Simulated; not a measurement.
# CuO (Tenorite) (C2/c): further runs

The runs below take CuO (Tenorite) through relaxation of cell and atoms, with r2SCAN.

Everything below comes from runs of the program. Logs are shortened: lines on timing, memory, paths and dates and some standing lists are left out, and cuts for length are marked.

**1. Starting point**

The structure is monoclinic, space group C2/c (No. 15). Conventional cell: a = 4.684 Å, b = 3.423 Å, c = 5.129 Å, α = 90.00°, β = 99.54°, γ = 90.00°. Cu (site symmetry -1) is surrounded by 4 O at 1.95 to 1.96 Å. Around O (site symmetry 2) lie 4 Cu at 1.95 to 1.96 Å.

**2. Relaxation of cell and atoms, r2SCAN**

input.yaml reads:

```yaml
crystal:
  lattice:
    - [2.34185, -1.7113, 0.0]
    - [2.34185, 1.7113, 0.0]
    - [-0.8500274268, 0.0, 5.0578693947]
  atoms:
    - { symbol: Cu, position: [0.5, 0.0, 0.5] }
    - { symbol: Cu, position: [0.0, 0.5, 0.0] }
    - { symbol: O, position: [0.4184, 0.5816, 0.75] }
    - { symbol: O, position: [0.5816, 0.4184, 0.25] }
hamiltonian:
  xc: r2scan
  pseudopotentials: { kind: paw }
kpoints:
  mp_grid: { grid: [10, 10, 5] }
scf:
  occupations: { method: fermi_dirac, width: 0.05 }
output:
  forces: true
  stress: true
  eigenvalues: true
  write_density: true
  write_potential: true
  elf: true
  volumetric_format: npy
relax:
  f_tol: 0.01
  max_steps: 40
  cell: { stress_tol: 0.05 }
```

Potentials or basis: built-in PAW.

On the command line:

```
dft run input.yaml --threads 2 --pin off --max-ram 5632MiB --backend cpu --events-out ev --progress --plain --runs-dir out
```

The program printed:

```text
Warning: RAYON_NUM_THREADS=2 ignored (pool sized by the plan → 2); use --threads N
Engine: dft, aarch64-unknown-linux-gnu
Pseudopotentials: kind: paw
Pseudopotential: Cu, paw, valence charge 19, recommended cutoff 500 eV (meta_gga), Cu.paw
Pseudopotential: O, paw, valence charge 6, recommended cutoff 500 eV (meta_gga), O.paw
Functional definition: r2SCAN
  parameter k0 = 0.174
  parameter k1 = 0.065
  parameter a1 = 4.9479
  exchange = r2scan_x(k0 = k0, k1 = k1, a1 = a1)
  correlation = r2scan_c
Crystal: 4 atoms, lattice volume = 40.540 Å³
Basis set: ecut = 500 eV, 1031 PW (Γ), exchange–correlation on 96×96×160 points (64 copies of the dense FFT grid, shifted against one another)
Bands: 30, of which v1, the nominal top of the filled ones, is band 25 counted from 1 (24 counted from 0)
Symmetry: 4 space group operations
Space group: C2/c (ITA 15), of the structure as read, at distance tolerance 3.4e-5 Å
k-points: 141 of 500
Non-local potential: Cu, projectors of the file, l = 0: 3, l = 1: 2, l = 2: 3, l = 3: 1
Non-local potential: O, projectors of the file, l = 0: 2, l = 1: 2, l = 2: 1
PAW form: soft (Blöchl's): semilocal exchange-correlation on the pseudo side does not see the compensation charge
PAW frozen core: Cu, regenerated for the run's functional (the file was generated under x = pbe(κ = 0.804, μ = 0.2195149727645171), c = pbe(β = 0.06672455060314922))
PAW frozen core: O, regenerated for the run's functional (the file was generated under x = pbe(κ = 0.804, μ = 0.2195149727645171), c = pbe(β = 0.06672455060314922))
PAW one-centre angular grid: Cu, 590 points (default); XC on 160 Gauss nodes
PAW one-centre angular grid: O, 302 points (default); XC on 160 Gauss nodes
Initial density: superposition of atomic densities (neutral atoms: chi_scale 0, normalization atom), corrected by the library's trained network
Initial wavefunctions: pseudopotential atomic-orbital guess
Functional: x = r2scan, c = r2scan; τ floored in thin density (d = 2e-4 eV/Å³)
SCF iter   1: F=—  HF=-14397.173643 eV  |F-HF|=—  |Δ(HF+E_count)|=         —  Δρ=2.45e-2  dr2=1.24e-1  dr2_τ=8.20e-2  ethr=1.77e-3  ⟨swp⟩=5.6  Hψ=14603  notcnv=0
preconditioner: auto → Kerker (q_TF=auto, 2.825 Å⁻¹)  [metal: Δε(μ)=0.014 eV  Ē_g=12.082 eV  σ=0.050 eV  W_gap=0.07  n_scr=20 (ndim 8)  ℏωp=34.0 eV  f_vac=0.000  D(μ)=2.28/eV (n_scr^D=22)]
SCF iter   2: F=—  HF=-14397.189432 eV  |F-HF|=—  |Δ(HF+E_count)|=   1.58e-2  Δρ=9.17e-3  dr2=2.85e-2  dr2_τ=2.22e-3  ethr=2.49e-4  ⟨swp⟩=2.3  Hψ=8329  notcnv=0
SCF iter   3: F=—  HF=-14397.181808 eV  |F-HF|=—  |Δ(HF+E_count)|=   7.62e-3  Δρ=7.99e-3  dr2=1.48e-2  dr2_τ=8.12e-4  ethr=5.70e-5  ⟨swp⟩=2.2  Hψ=7156  notcnv=0
SCF iter   4: F=—  HF=-14397.180008 eV  |F-HF|=—  |Δ(HF+E_count)|=   1.80e-3  Δρ=3.58e-3  dr2=3.61e-3  dr2_τ=1.11e-4  ethr=2.95e-5  ⟨swp⟩=1.0  Hψ=4246  notcnv=0
SCF iter   5: F=—  HF=-14397.179330 eV  |F-HF|=—  |Δ(HF+E_count)|=   6.77e-4  Δρ=8.36e-4  dr2=3.03e-4  dr2_τ=1.31e-5  ethr=7.22e-6  ⟨swp⟩=2.8  Hψ=6693  notcnv=0
SCF iter   6: F=—  HF=-14397.179362 eV  |F-HF|=—  |Δ(HF+E_count)|=   3.16e-5  Δρ=2.35e-4  dr2=2.83e-5  dr2_τ=7.55e-7  ethr=6.06e-7  ⟨swp⟩=2.7  Hψ=7042  notcnv=0
SCF iter   7: F=—  HF=-14397.179357 eV  |F-HF|=—  |Δ(HF+E_count)|=   4.97e-6  Δρ=1.01e-4  dr2=2.95e-6  dr2_τ=1.32e-7  ethr=5.65e-8  ⟨swp⟩=2.2  Hψ=6231  notcnv=0
SCF iter   8: F=—  HF=-14397.179357 eV  |F-HF|=—  |Δ(HF+E_count)|=   2.58e-7  Δρ=2.57e-5  dr2=2.72e-7  dr2_τ=6.58e-9  ethr=5.91e-9  ⟨swp⟩=1.0  Hψ=4231  notcnv=0
SCF iter   9: F=-14397.179357 eV  HF=-14397.179357 eV  |F-HF|=6.13e-10  |Δ(HF+E_count)|=   1.27e-8  Δρ=6.89e-6  dr2=1.16e-8  dr2_τ=6.53e-10  ethr=2.00e-10  ⟨swp⟩=7.1  Hψ=24561  notcnv=0
SCF 1 converged in 9 iterations: F = -14397.179357 eV  dr2 = 1.16e-8
relax step   1: F+E_penalty+E_count = -14397.17935715 eV  Δ(F+E_penalty+E_count) = +0.000e0 eV  max|allowed force component| = 2.855e-1 eV/Å  Δτ_max = 0.0000 Å  P = -1.303 GPa  Ω = 40.540 Å³  (9 SCF iters, dr2 threshold 1.00e-7 eV, accepted)
Crystal: 4 atoms, lattice volume = 40.769 Å³
Basis set: ecut = 500 eV, 1047 PW (Γ), exchange–correlation on 96×96×160 points (64 copies of the dense FFT grid, shifted against one another)
Initial density: handed on by an earlier stage of this run
Initial wavefunctions: those handed on with the density
iter 1 solved again at ethr=2.55e-6 eV; its pass at ethr=3.10e-3 eV (dr2=1.27e-3 eV) is discarded
SCF iter   1: F=—  HF=-14397.181998 eV  |F-HF|=—  |Δ(HF+E_count)|=         —  Δρ=3.14e-3  dr2=1.30e-3  dr2_τ=3.43e-2  ethr=2.55e-6  ⟨swp⟩=2.2  Hψ=21610  notcnv=0
preconditioner: auto → Kerker (q_TF=auto, 2.823 Å⁻¹)  [metal: Δε(μ)=0.010 eV  Ē_g=11.946 eV  σ=0.050 eV  W_gap=0.05  n_scr=20 (ndim 8)  ℏωp=33.9 eV  f_vac=0.004  D(μ)=2.29/eV (n_scr^D=20)]
SCF iter   2: F=—  HF=-14397.194503 eV  |F-HF|=—  |Δ(HF+E_count)|=   1.25e-2  Δρ=1.35e-3  dr2=2.15e-4  dr2_τ=3.96e-5  ethr=2.55e-6  ⟨swp⟩=2.0  Hψ=8460  notcnv=0
[... 136 lines left out ...]
iter 1 solved again at ethr=5.70e-8 eV; its pass at ethr=3.10e-3 eV (dr2=2.85e-5 eV) is discarded
SCF iter   1: F=—  HF=-14397.291767 eV  |F-HF|=—  |Δ(HF+E_count)|=         —  Δρ=2.74e-4  dr2=1.27e-6  dr2_τ=3.90e-6  ethr=5.70e-8  ⟨swp⟩=3.0  Hψ=26064  notcnv=0
SCF iter   2: F=—  HF=-14397.291846 eV  |F-HF|=—  |Δ(HF+E_count)|=   7.91e-5  Δρ=6.19e-5  dr2=1.03e-6  dr2_τ=1.27e-8  ethr=2.55e-9  ⟨swp⟩=2.0  Hψ=6644  notcnv=0
SCF iter   3: F=—  HF=-14397.291845 eV  |F-HF|=—  |Δ(HF+E_count)|=   2.03e-7  Δρ=2.25e-5  dr2=1.51e-7  dr2_τ=9.00e-9  ethr=2.06e-9  ⟨swp⟩=2.1  Hψ=6393  notcnv=0
SCF iter   4: F=—  HF=-14397.291845 eV  |F-HF|=—  |Δ(HF+E_count)|=   9.23e-9  Δρ=2.63e-5  dr2=1.85e-7  dr2_τ=2.84e-9  ethr=3.02e-10  ⟨swp⟩=2.0  Hψ=7703  notcnv=0
SCF iter   5: F=—  HF=-14397.291845 eV  |F-HF|=—  |Δ(HF+E_count)|=   4.07e-8  Δρ=6.75e-6  dr2=1.30e-8  dr2_τ=5.50e-10  ethr=3.02e-10  ⟨swp⟩=2.0  Hψ=5469  notcnv=0
SCF iter   6: F=—  HF=-14397.291845 eV  |F-HF|=—  |Δ(HF+E_count)|=  2.86e-10  Δρ=8.05e-7  dr2=1.46e-10  dr2_τ=1.51e-11  ethr=2.60e-11  ⟨swp⟩=2.1  Hψ=5352  notcnv=0
SCF iter   7: F=-14397.291845 eV  HF=-14397.291845 eV  |F-HF|=1.82e-12  |Δ(HF+E_count)|=  1.04e-10  Δρ=9.03e-8  dr2=2.13e-12  dr2_τ=1.11e-13  ethr=1.00e-12  ⟨swp⟩=5.0  Hψ=18006  notcnv=0
SCF 13 converged in 7 iterations: F = -14397.291845 eV  dr2 = 2.13e-12
relax step  13: F+E_penalty+E_count = -14397.29184541 eV  Δ(F+E_penalty+E_count) = -2.448e-4 eV  max|allowed force component| = 1.139e-3 eV/Å  Δτ_max = 0.0000 Å  P = +0.003 GPa  Ω = 42.927 Å³  stress off target by 2.32e-2 GPa  SCF on the basis re-selected at this cell (its energy is not comparable with the rows above)  (7 SCF iters)
basis re-selected at this cell: Δ(F+E_penalty+E_count) = -2.448e-4 eV, ΔP = +0.002 GPa vs the last step (what re-selecting the basis moved, of the pressure what is left beyond the Pulay correction that the steps carried, after the strain that the cell walked since its last selection, with what the two solves' SCF thresholds leave and, on support functions, any second-order correction that the steps lacked; it is no measure of the basis error at this ecutwfc). This SCF's stress stands 2.32e-2 GPa from its target on what of the cell is left free (relax.cell.stress_tol is 5.00e-2 GPa) and its largest allowed force component is 1.14e-3 eV/Å (relax.f_tol is 1.00e-2 eV/Å): within both
SCF converged after 7 iterations
Free energy (F): -14397.291845 eV
Harris-Foulkes:  -14397.291845 eV  (|F-HF|=1.82e-12)
Internal energy: -14397.270959 eV  (E = F + TS)
E sigma→0 (E₀):  -14397.281402 eV
Entropy (-TS):   -0.020887 eV (-5.222 meV/atom)
Fermi energy:    11.269270 eV
--- Per-component energies (eV) ---
  E_band       = -968.432912
  E_kinetic    = 944.163714
  E_local      = -10057.503506  (includes V_loc(G=0)·N_el)
  E_nonlocal   = 885.436557
  E_hartree    = 4365.131681
  E_xc         = -311.750840
  E_vxc        = -455.811749  (∫ρ·V_xc dr)
  E_paw        = -3670.831615  (= ΣΔE_a)
  E_vpaw       = -1045.480042  (= ΣTr[D̂ρ^β])
  E_aug_tail   = 0.002383  (compensation charges beyond the density's cutoff)
  E_vtau       = 30.496526  (kinetic-family band-sum trace: ∫τ·v_τ [+ j·A + Jᵃ·Aᵃ] dr)
  E_ewald      = -6551.253235
  E_core_change = -0.666098  (= ΣΔE_core)
  E_smearing   = -0.020887  (= −TS)
  E_closure    = 0.000000  (closes the sum)
  Σ components = -14397.291845   (vs F -14397.291845, Δ=0.00e0)
--- Forces (eV/Å), atoms counted from 1 ---
  atom   1  Cu     0.00000000    -0.00000000     0.00000000
  atom   2  Cu     0.00000000     0.00000000     0.00000000
  atom   3  O      0.00000000     0.00113852    -0.00000000
  atom   4  O     -0.00000000    -0.00113852     0.00000000
  max |Σ_I F_I| component: 5.05e-29 eV/Å
--- Stress (GPa, compression-positive) ---
       -0.008085      -0.000000       0.010848
       -0.000000       0.023225       0.000000
        0.010851       0.000000      -0.006360
  P = ⅓ Tr σ = 0.0029 GPa (0.029 kbar)
--- Band table (eV; the first three rows and the last of 141) ---
  k-point 0: bands = ["-105.4832", "-105.4829", "-61.4165", "-61.4165", "-61.3878", "-61.3812", "-61.1053", "-61.1053", "-10.0055", "-8.6740", "2.5761", "5.4170", "5.4228", "7.2172", "7.4473", "7.4484", "7.6564", "7.9048", "8.3817", "8.6018", "8.6054", "8.6079", "8.6931", "9.0320", "11.9621", "11.9697", "13.0098", "17.8256", "19.0992", "25.2596"]
  k-point 1: bands = ["-105.4832", "-105.4829", "-61.4165", "-61.4165", "-61.3871", "-61.3818", "-61.1053", "-61.1053", "-9.8978", "-8.8263", "2.9746", "5.4358", "5.4407", "6.9387", "7.2491", "7.2495", "7.4341", "7.6575", "8.5250", "8.6105", "8.6843", "8.9205", "8.9235", "8.9422", "11.7905", "11.7973", "13.5181", "16.8614", "20.4023", "25.3830"]
  k-point 2: bands = ["-105.4831", "-105.4830", "-61.4165", "-61.4165", "-61.3855", "-61.3835", "-61.1053", "-61.1053", "-9.5999", "-9.1941", "4.0512", "5.4698", "5.4718", "5.5214", "7.0172", "7.0173", "7.5167", "7.6276", "8.6128", "8.6332", "8.6614", "8.7530", "9.3977", "9.3997", "11.4564", "11.4598", "14.5540", "15.6776", "22.4727", "24.6509"]
  k-point 140: bands = ["-105.4817", "-105.4817", "-61.4300", "-61.4290", "-61.3819", "-61.3819", "-61.1160", "-61.1154", "-8.6698", "-8.5283", "4.6709", "4.6829", "5.3080", "5.3232", "5.3347", "5.4791", "7.9326", "8.1906", "8.6004", "8.6006", "9.0048", "9.0059", "9.6929", "9.6936", "10.4261", "11.2636", "14.8334", "16.1877", "22.5393", "22.5854"]
--- Relaxed structure (11 steps of the walk, 11 accepted, 2 SCFs on fresh bases) ---
  F+E_penalty+E_count = -14397.29184541 eV   max|allowed force component| = 1.139e-3 eV/Å   (the final SCF, on the basis selected at the relaxed cell)
  cell:  # Å, volume = 42.9273 Å³
    - [2.0434528941439716, -2.0438023433370125, 0.15903133846641015]
    - [2.0434528941439716, 2.0438023433370125, 0.15903133846641015]
    - [-0.3982455177610779, 1.1189411911270089e-17, 5.10826202601409]
  atoms:
    - { symbol: Cu, position: [0.5, 6.938893903907228e-18, 0.49999999999999994] }
    - { symbol: Cu, position: [-1.1058862159352145e-17, 0.5, 0.0] }
    - { symbol: O, position: [0.500012727461723, 0.49998727253827707, 0.75] }
    - { symbol: O, position: [0.499987272538277, 0.500012727461723, 0.25] }
```

Wall time 2.8 min (2 threads of Arm Neoverse V2, shared host); peak memory 0.55 GiB.

Results:

- Free energy: -14397.2918 eV
- Relaxed volume: 10.73 Å³/atom
- Relaxed cell: a = 2.894 Å, b = 2.894 Å, c = 5.124 Å, α = 90.01°, β = 90.01°, γ = 89.84°
- Space group after relaxing (to 0.05 Å): P4_2/mmc (No. 131)
- Energy gained by relaxing: 28.1 meV/atom
- Ionic steps: 13
- Pressure after relaxing: 0.0 GPa
- Band gap on the k mesh: none (metal or under the smearing width)

The path:
```tsv
step	energy change (eV)	largest force (eV/Å)	volume (Å³)
1	0.0000	0.2855	40.54
2	-0.0152	0.2394	40.77
3	-0.0588	0.0518	41.29
4	-0.0740	0.0003	42.96
5	-0.0947	0.0611	42.99
6	-0.0997	0.0009	42.75
7	-0.1001	0.0009	42.77
8	-0.1002	0.0007	42.77
9	-0.1093	0.0003	42.77
10	-0.1115	0.0253	42.98
11	-0.1122	0.0002	42.92
12	-0.1122	0.0011	42.93
13	-0.1125	0.0011	42.93
```

Final structure:
```xyz
4
Lattice="2.0435 -2.0438 0.1590 2.0435 2.0438 0.1590 -0.3982 0.0000 5.1083" Properties=species:S:1:pos:R:3 pbc="T T T"
Cu    0.8226   -1.0219    2.6336
Cu    1.0217    1.0219    0.0795
O     1.7448   -0.0001    3.9902
O     1.9439    0.0001    1.4361
```

Caveat: the plane-wave basis is chosen anew once the cell has moved, so the energies of steps on either side of that aren't comparable; the run has no spin polarisation; semilocal functionals often make such compounds metallic where correlation or magnetic order opens a gap, which also shifts bond lengths; the PAW data sets come from PBE, with cores solved anew for the run's functional, which leaves a small shift of forces and pressure. With open d or f shells a metallic result of r2SCAN can be an artefact of self-interaction; +U or a hybrid may open a gap.

(Continued in part 2 of 2.)
